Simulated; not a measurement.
# MgH12SO9 — quadrupolar parameters

The cell is a measured structure from the Crystallography Open Database (COD), atoms as given.

```
CELL_PARAMETERS angstrom
4.40135 2.54112 3.01841
-4.40135 2.54112 3.01841
0.00000 -5.08224 3.01841
ATOMIC_POSITIONS crystal
Mg 0.00000 0.00000 0.00000
H 0.80890 0.63200 0.19760
H 0.19760 0.80890 0.63200
H 0.63200 0.19760 0.80890
H 0.72570 0.59640 0.93370
H 0.93370 0.72570 0.59640
H 0.59640 0.93370 0.72570
H 0.05880 0.45500 0.97540
H 0.97540 0.05880 0.45500
H 0.45500 0.97540 0.05880
H 0.26830 0.36590 0.86020
H 0.86020 0.26830 0.36590
H 0.36590 0.86020 0.26830
S 0.49719 0.49719 0.49719
O 0.74511 0.51727 0.44071
O 0.44071 0.74511 0.51727
O 0.51727 0.44071 0.74511
O 0.85512 0.67025 0.04913
O 0.04913 0.85512 0.67025
O 0.67025 0.04913 0.85512
O 0.12320 0.31789 0.92359
O 0.92359 0.12320 0.31789
O 0.31789 0.92359 0.12320
```

Sites (sets of like atoms) are named by element and the number of their first atom in this list.

The numbers come from a DFT calculation (PBE, plane waves and PAW, scalar-relativistic, 420 eV cutoff, Γ-centred 4×4×4 k-points, Fermi–Dirac smearing 0.02 eV).

C_Q = eQV_zz/h, which is 24.18 MHz for Q = 1 b and V_zz = 10²¹ V/m²; η = (V_xx − V_yy)/V_zz. Directions are in the Cartesian axes of the cell vectors above, for the atom listed; none is given where the gradient is under 0.02 or η is above 0.95.

| site | first atom | first shell | V_zz (10²¹ V/m²) | η | direction of V_zz (x, y, z) |
| --- | --- | --- | --- | --- | --- |
| Mg | 1 | 6 O at 2.06–2.10 Å | -0.046 | 0.00 | 0.00 0.00 1.00 |
| H2 | 2 | 1 O at 0.99 Å; also 1 O at 1.72 Å | 3.19 | 0.12 | 0.04 0.97 -0.23 |
| H5 | 5 | 1 O at 1.00 Å; also 1 O at 1.68 Å | 2.95 | 0.14 | 0.25 -0.09 0.96 |
| H8 | 8 | 1 O at 0.97 Å; also 1 O at 1.89 Å | 3.99 | 0.13 | 0.92 0.09 -0.39 |
| H11 | 11 | 1 O at 1.00 Å; also 1 O at 1.72 Å | 2.95 | 0.15 | 0.45 0.81 0.39 |
| S | 14 | 3 O at 1.53 Å | -21.3 | 0.00 | 0.00 0.00 1.00 |
| O15 | 15 | 1 S at 1.53 Å; also 3 H at 1.68–1.72 Å | 11.59 | 0.07 | 0.64 0.64 0.42 |
| O18 | 18 | 2 H at 0.99–1.00 Å, 1 Mg at 2.10 Å; also 1 H at 1.89 Å | -11.78 | 0.79 | 0.97 -0.05 -0.22 |
| O21 | 21 | 2 H at 0.97–1.00 Å, 1 Mg at 2.06 Å | -14.30 | 0.70 | 0.36 -0.54 0.76 |

An axis of threefold or higher order runs through Mg and S, so V_zz lies along it and η is zero. At H2, H5, H8 and H11 V_zz points along its bond to O (within 2°) in each case. At O15 V_zz points along its bond to S (within 2°). At O21 V_zz stands upright on the plane through its three neighbours (within 5°).

The largest force is 1.4 eV/Å, so the atoms aren't at the calculated equilibrium and relaxing them would move these values. The lattice is static: at room temperature water may turn and average the couplings of its hydrogen.

Timing: the run behind this (23 atoms in its input) needed 14 s on one thread of Intel Xeon 6975P-C (Granite Rapids). Command: `dft run input.yaml --threads 1 --pin off --max-ram 2560MiB --backend cpu --events-out ev --progress --plain --runs-dir out`. The host was shared, and the program was a development build.
